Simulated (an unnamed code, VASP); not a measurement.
Given: the input of a run of the unnamed code on BaO.

The input input.yaml:

```yaml
crystal:
  lattice:
    - [0.0, 2.7861883605, 2.7861883605]
    - [2.7861883605, 0.0, 2.7861883605]
    - [2.7861883605, 2.7861883605, 0.0]
  atoms:
    - { symbol: Ba, position: [0.0, 0.0, 0.0] }
    - { symbol: O, position: [0.5, 0.5, 0.5] }
hamiltonian:
  xc: pbesol
  pseudopotentials: { kind: paw }
kpoints:
  mp_grid: { grid: [8, 8, 8] }
scf:
  occupations: { method: fermi_dirac, width: 0.05 }
output:
  forces: true
  stress: true
  eigenvalues: true
```

Potentials or basis: unnamed-code PAW.

Launch:

```bash
$ dft run input.yaml --threads 2 --pin off --max-ram 5632MiB --backend cpu --events-out ev --progress --plain --runs-dir out
```

**Question.** Translate it to VASP 6.6.1. Potentials there: VASP PAW PBE potentials, release 64 (Ba_sv, O).

**Answer.** As run (the cutoff follows the program's own potentials):

File INCAR:

```
PREC = Accurate
ENCUT = 520
EDIFF = 1E-7
ISMEAR = -1
SIGMA = 0.05
LREAL = False
LASPH = True
NELM = 60
ALGO = Normal
ISIF = 2
LWAVE = False
LCHARG = False
GGA = PS
NBANDS = 15
```

File KPOINTS:

```
Automatic mesh
0
Gamma
  8 8 8
```

File POSCAR:

```
BaO
1.0
    0.0000000000      2.7861883605      2.7861883605
    2.7861883605      0.0000000000      2.7861883605
    2.7861883605      2.7861883605      0.0000000000
Ba O
1 1
Direct
    0.0000000000      0.0000000000      0.0000000000
    0.5000000000      0.5000000000      0.5000000000
```

Potentials or basis: VASP PAW PBE potentials, release 64 (Ba_sv, O).

Command:

```sh
$ cat potpaw_PBE.64/Ba_sv/POTCAR potpaw_PBE.64/O/POTCAR > POTCAR
$ mpirun -np 1 vasp_std > vasp.out
```

Both were run:

|  | VASP | unnamed code | unnamed code less VASP |
| --- | --- | --- | --- |
| gap on the k mesh at the Fermi level (eV) | 1.93 | 2.00 | +0.065 |
| least direct gap on the mesh (eV) | 1.93 | 2.00 | +0.065 |
| pressure (GPa) | -1.5 | -3.1 | -1.60 |

Caveats: spin-orbit coupling is left out, which moves the levels of the heavy elements; the PAW data sets were made with another functional, which shifts forces and pressure a little (VASP); the PAW data sets come from PBE, with cores solved anew for the run's functional, which leaves a small shift of forces and pressure (unnamed code). A k mesh can miss the band edges.

Run times:

- unnamed code: 0.85 s of wall time on 2 threads of an AMD EPYC 7R43 (Zen 3), started by `dft run input.yaml --threads 2 --pin off --max-ram 5632MiB --backend cpu --events-out ev --progress --plain --runs-dir out`.

Each run was timed once on a host shared with other jobs, which can slow it. A run may also have computed things that aren't shown. The unnamed code was a development build.
